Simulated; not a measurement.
Calculated with an electronic-structure code: BaPbO$_{3}$, relaxation

Run with:

```bash
dft run input.yaml --threads 2 --pin off --max-ram 2560MiB --backend cpu --events-out ev --progress --plain --runs-dir out
```

input.yaml:

```yaml
crystal:
  lattice:
    - [0.040983, 4.256247, 4.28129]
    - [0.040983, -4.256247, 4.28129]
    - [4.252403, 0.0, -4.28129]
  atoms:
    - { symbol: O, position: [0.7235, 0.2765, 0.0] }
    - { symbol: O, position: [0.2765, 0.7235, 0.0] }
    - { symbol: Ba, position: [0.2532, 0.2532, 0.0042] }
    - { symbol: Ba, position: [0.7468, 0.7468, 0.9958] }
    - { symbol: Pb, position: [0.5, 0.0, 0.5] }
    - { symbol: Pb, position: [0.0, 0.5, 0.5] }
    - { symbol: O, position: [0.1926, 0.1926, 0.4476] }
    - { symbol: O, position: [0.8074, 0.8074, 0.5524] }
    - { symbol: O, position: [0.285, 0.715, 0.5] }
    - { symbol: O, position: [0.715, 0.285, 0.5] }
  symmetry: { tolerance: 0.0003 }
kpoints:
  mp_grid: { grid: [4, 4, 4], shift: [0, 0, 0] }
magnetization:
  spin_polarized: false
scf:
  occupations: { method: gaussian, width: 0.0894 }
  lower_state_search: "off"
hamiltonian:
  pseudopotentials: { kind: paw }
  xc: r2scan
basis:
  ecutwfc: 500
  fft_grid_basis: typed
relax:
  max_steps: 80
  cell: { p_target: 0.0 }
output:
  forces: true
  stress: true
  eigenvalues: true
  populations: true
  elf: true
  write_potential: true
  volumetric_format: npy
  dos:
    e_range: [-12, 8]
    de: 0.05
    projected: { site_lists: { Ba: [Ba], O: [O], Pb: [Pb] } }
  bader: false
checkpoint:
  read: saved_state
```

Origin of the cell: a database entry, scaled a little.

The saved state is a converged single point of the same cell.

Steps («new basis» is an SCF on plane waves selected anew at the same cell):

```tsv
step	ΔF (meV/atom)	max force component (eV/Å)	P (GPa)	volume (Å³)	SCF iterations	step was
1	0.0	0.109	1.09	156.47	7	accepted
2	-1.2	0.041	-0.24	158.20	7	accepted
3	-1.1	0.107	0.01	157.85	7	rejected
4	-1.5	0.016	-0.02	157.89	10	accepted
5	-1.6	0.001	0.00	157.87	8	accepted
6	-1.6	0.001	0.00	157.87	5	new basis
```

The starting structure.

Space group C2/m (No. 12); the run's cell has a = 6.037 Å, b = 6.037 Å, c = 6.034 Å, α = 119.89°, β = 119.89°, γ = 89.66°. Shortest distances: O–Pb 2.16 Å, Ba–O 2.72 Å, O–O 3.02 Å.

The relaxed structure.

Space group C2/m (No. 12); the run's cell has a = 6.054 Å, b = 6.054 Å, c = 6.047 Å, α = 119.86°, β = 119.86°, γ = 89.64°. Shortest distances: O–Pb 2.17 Å, Ba–O 2.69 Å, O–O 3.02 Å.

```xyz
10
Lattice="0.0454 4.2677 4.2942 0.0454 -4.2677 4.2942 4.2619 0.0000 -4.2899" Properties=species:S:1:pos:R:3 pbc="T T T"
O     0.0454    1.8425    4.2942
O     0.0454   -1.8425    4.2942
Ba    0.0413    0.0000    2.1693
Ba    4.3114    0.0000    2.1292
Pb    2.1536    2.1338    0.0021
Pb    2.1536   -2.1338    0.0021
O     1.8910    0.0000   -0.2953
O     2.4617    0.0000    4.5937
O     2.1763   -1.8103    2.1492
O     2.1763    1.8103    2.1492
```

* Free energy lowered by: 1.6 meV/atom
* Volume change: 0.89 %
* Final pressure: 0.00 GPa
* Relaxation steps listed: 6

Caveats: no spin-orbit coupling, though heavy elements are present; the relaxation held the start's symmetry, so the end may be a saddle point.

It ran for 220 s of wall time on 2 CPU thread(s) of a shared host, from a saved density.
